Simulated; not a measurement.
## How much do the gradients of NbPO5 depend on the method?

Cell: a Materials Project structure (computed, not necessarily an observed phase), taken as it stands.

Space group P4/n:1 (No. 85); a = 6.4917, c = 4.2672 Å.

| site | Wyckoff | site symmetry | x | y | z |
| --- | --- | --- | --- | --- | --- |
| Nb | 2c | 4.. | 0.5000 | 0.0000 | 0.2225 |
| P | 2b | -4.. | 0.5000 | 0.5000 | 0.5000 |
| O5 | 2c | 4.. | 0.5000 | 0.0000 | 0.8058 |
| O7 | 8g | 1 | 0.0208 | 0.8063 | 0.7062 |

One atom of each set is listed.

First run. All values are calculated (DFT, PBE, plane waves and PAW, scalar-relativistic, 420 eV cutoff, Γ-centred 3×3×5 k-points, Fermi–Dirac smearing 0.02 eV), not measured.

```json
{"site": "Nb", "V_zz (10²¹ V/m²)": "2.20", "η": "0.00"}
{"site": "P", "V_zz (10²¹ V/m²)": "1.43", "η": "0.00"}
{"site": "O5", "V_zz (10²¹ V/m²)": "<0.005", "η": "–"}
{"site": "O7", "V_zz (10²¹ V/m²)": "10.25", "η": "0.05"}
```

Second run. The same atoms and settings, except that the functional is r2SCAN and the cutoff is 500 eV.

Question: Given the first result, estimate the second.

Answer: 

```
site   V_zz     η  change of V_zz
  Nb   3.03  0.00           +0.83
   P   1.43  0.00            0.00
  O5   0.17  0.00           +0.17
  O7  10.43  0.05           +0.18
```

The largest change of V_zz is on Nb, from 2.20 to 3.03. In per cent, |V_zz| changes by +37 on Nb, 0 on P, +2 on O (all sites that start above 0.5).

Without spin–orbit coupling (the program notes it for Nb) the gradients can shift by some per cent, and by up to a factor of two, as the program warns.
For the first run: The largest force is 0.9 eV/Å, so the atoms aren't at the calculated equilibrium and relaxing them would move these values.
For the second run: At this cell the r2SCAN pressure is -8 GPa, so with r2SCAN the cell would shrink if it were relaxed. The entry's cell may itself be off. The largest force is 1.2 eV/Å, so the atoms aren't at the calculated equilibrium and relaxing them would move these values.

Of two timed runs behind this (inputs of 14 atoms), the shorter needed 13 s of wall time and the longer 24 s, on one thread of Arm Neoverse V1. Launch command: `dft run input.yaml --threads 1 --pin off --max-ram 2560MiB --backend cpu --events-out ev --progress --plain --runs-dir out`. The hosts were shared, so the times are rough. The program was a development build.
